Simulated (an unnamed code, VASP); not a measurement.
# InAs in two plane-wave programs, part 3 of 3

Wanted: the spread between two codes on one cell, functional and k mesh. The cell is taken from a series of runs on this material, whose earlier steps may have relaxed, scaled, displaced or heated it; both programs get it as it stands.

VASP 6.6.1 and the unnamed code.

So far: The structure; the unnamed code: zone-centre phonons, PBEsol; VASP: zone-centre phonons, PBEsol.

### 3. VASP: zone-centre phonons, PBEsol (continued)

Level of this step: PBEsol; plane waves and PAW (As, In_d) (VASP).

Numbers of over 12 decimals in the logs are rounded to 6 here.

Parts of OUTCAR (step 3):

```text
ion  position               nearest neighbor table
   1  0.750  0.750  0.750-   2 2.63   2 2.63   2 2.63   2 2.63
   2  1.000  1.000  1.000-   1 2.63   1 2.63   1 2.63   1 2.63

  LATTYP: Found a body centered tetragonal cell.
 ALAT       =     4.3690456317
 C/A-ratio  =     1.3375548599

 Subroutine GETGRP returns: Found  8 space group operations
 (whereof  2 operations were pure point group operations)

The static configuration has the point symmetry C_1h.
 The point group associated with its full space group is D_2d.

   k-points           NKPTS =   1728   k-points in BZ     NKDIM =   1728   number of bands    NBANDS=     15

   dimension x,y,z NGX =    32 NGY =   32 NGZ =   32
   dimension x,y,z NGXF=    64 NGYF=   64 NGZF=   64

   ENCUT  =  500.0 eV  36.75 Ry    6.06 a.u.   7.75  7.75  7.97*2*pi/ulx,y,z

   NELECT =      18.0000    total number of electrons

 k-points in reciprocal lattice and weights: Points of the shifted mesh
   0.04166667  0.04166667  0.04166667       0.001
   0.04166667  0.04166667  0.12500000       0.001
   0.04166667  0.04166667  0.20833333       0.001
   0.04166667  0.04166667  0.29166667       0.001
   0.04166667  0.04166667  0.37500000       0.001
   0.04166667  0.04166667  0.45833333       0.001
   0.04166667  0.04166667  0.54166667       0.001
   0.04166667  0.04166667  0.62500000       0.001
   0.04166667  0.04166667  0.70833333       0.001
[...]
0.95833333  0.95833333  0.87500000       0.001
   0.95833333  0.95833333  0.95833333       0.001

 average (electrostatic) potential at core
       1 -49.5840       2 -96.5108

  Total        0.0294335      0.0294335      0.6180294      0.0000000      0.0000000      0.0000000
  in kB        0.8454954      0.8454954     17.7532718      0.0000000      0.0000000      0.0000000
  external PRESSURE =       6.4814209 kB  Pullay stress =       0.0000000 kB

  energy-cutoff  :      500.00
  volume of cell :       55.78
      direct lattice vectors                 reciprocal lattice vectors
     0.000000000  3.089381793  2.921919109    -0.161844677  0.161844677  0.171120411
     3.089381793  0.000000000  2.921919109     0.161844677 -0.161844677  0.171120411
     3.089381793  3.089381793  0.000000000     0.161844677  0.161844677 -0.171120411

 POSITION                                       TOTAL-FORCE (eV/Angst)
 -----------------------------------------------------------------------------------
      4.63399      4.63399      4.38286         0.000000      0.000000     -0.000000
      6.17868      6.17868      5.84382        -0.000000     -0.000000      0.000000
 -----------------------------------------------------------------------------------
    total drift:                                0.000000      0.000000      0.000000

 Eigenvectors and eigenvalues of the dynamical matrix
 ----------------------------------------------------

   1 f  =    6.408018 THz    40.262762 2PiTHz  213.748458 cm-1    26.501419 meV
             X         Y         Z           dx          dy          dz
      4.633989  4.633989  4.382856     0.777797    0.000000    0.000000
      6.178680  6.178680  5.843815    -0.628516   -0.000000   -0.000000

   2 f  =    6.408018 THz    40.262762 2PiTHz  213.748458 cm-1    26.501419 meV
             X         Y         Z           dx          dy          dz
      4.633989  4.633989  4.382856     0.000000   -0.777797   -0.000000
      6.178680  6.178680  5.843815    -0.000000    0.628516    0.000000

   3 f  =    6.262385 THz    39.347727 2PiTHz  208.890688 cm-1    25.899133 meV
             X         Y         Z           dx          dy          dz
      4.633989  4.633989  4.382856     0.000000    0.000000   -0.778234
      6.178680  6.178680  5.843815     0.000000   -0.000000    0.627974

   4 f/i=    0.001110 THz     0.006975 2PiTHz    0.037029 cm-1     0.004591 meV
             X         Y         Z           dx          dy          dz
      4.633989  4.633989  4.382856    -0.371122    0.507248   -0.000000
      6.178680  6.178680  5.843815    -0.459269    0.627726   -0.000000

   5 f/i=    0.001110 THz     0.006975 2PiTHz    0.037029 cm-1     0.004591 meV
             X         Y         Z           dx          dy          dz
      4.633989  4.633989  4.382856     0.507248    0.371122   -0.000000
      6.178680  6.178680  5.843815     0.627726    0.459269   -0.000000

   6 f/i=    0.003273 THz     0.020564 2PiTHz    0.109170 cm-1     0.013535 meV
             X         Y         Z           dx          dy          dz
      4.633989  4.633989  4.382856     0.000000    0.000000    0.627974
      6.178680  6.178680  5.843815     0.000000    0.000000    0.778234

 ELASTIC MODULI CONTR FROM IONIC RELAXATION (kBar)
 Direction    XX          YY          ZZ          XY          YZ          ZX
 --------------------------------------------------------------------------------
 XX           0.0000      0.0000      0.0000      0.0000      0.0000      0.0000
 YY           0.0000      0.0000      0.0000      0.0000      0.0000      0.0000
 ZZ           0.0000      0.0000      0.0000      0.0000      0.0000      0.0000
 XY           0.0000      0.0000      0.0000   -252.5075      0.0000      0.0000
 YZ           0.0000      0.0000      0.0000      0.0000   -238.7048     -0.0000
 ZX           0.0000      0.0000      0.0000      0.0000     -0.0000   -238.4187
 --------------------------------------------------------------------------------
```

### 4. Comparison

Known differences besides the potentials themselves: the data sets hold 28 valence electrons in the unnamed code (on its PAW soft_1 files) and 18 in VASP; the cutoff is 420 eV in the unnamed code and 500 eV in VASP; the unnamed code makes its cores anew for this functional, VASP keeps those of its PBE data sets. Total energies have different zeros and are not compared.

The two programs side by side:

| quantity | unnamed code | VASP | difference |
| --- | --- | --- | --- |
| optical mode 1 (cm⁻¹) | 208.6 | 208.9 | -0.15 % |
| optical mode 2 (cm⁻¹) | 213.2 | 213.7 | -0.26 % |
| optical mode 3 (cm⁻¹) | 213.4 | 213.7 | -0.18 % |

Modes are paired by rising frequency, not by their patterns, so a pair may set unlike modes beside each other; they are those without the splitting of longitudinal modes.

### 5. Results

| Quantity | Value |
| --- | --- |
| r.m.s. difference of the optical zone-centre modes, each program's sorted by frequency (zone-centre phonons, PBEsol) | 0.43 cm⁻¹ |

In words: The r.m.s. difference of the optical zone-centre modes, each program's sorted by frequency is 0.43 cm⁻¹ (zone-centre phonons, PBEsol). The data sets hold unlike numbers of valence electrons (28 in the unnamed code and 18 in VASP), so part of the differences may come from the potentials. Such differences can come from data sets, numerical settings and the points named under the comparisons, not from the functional's error against experiment.

What the underlying runs cost (DFPT phonons, PBEsol, InAs, 2 atoms, k-mesh 12×12×12), on shared hosts:

| program | cutoff | hardware | wall time |
| --- | --- | --- | --- |
| VASP | 500 eV | 2 MPI ranks of Intel Xeon at 2.80GHz (Skylake/Cascade Lake) | not given |
| unnamed code | 420 eV | 4 threads of Arm Neoverse V1 | 1.7 min |

[Lines on the potential files, build, host, timing and source positions are cut from VASP's logs without a mark.]

[Logs are printed without paths, hosts, clocks, repeated set-up lines and the standing remarks that a program may print on its own settings, such as how far it seeks lower states.]

[Hosts, paths, dates, database ids (printed as entryN), source tags and the programs' standing remarks are cut or masked in the printed files.]

[VASP runs that did not converge can be left out without a line of their own.]
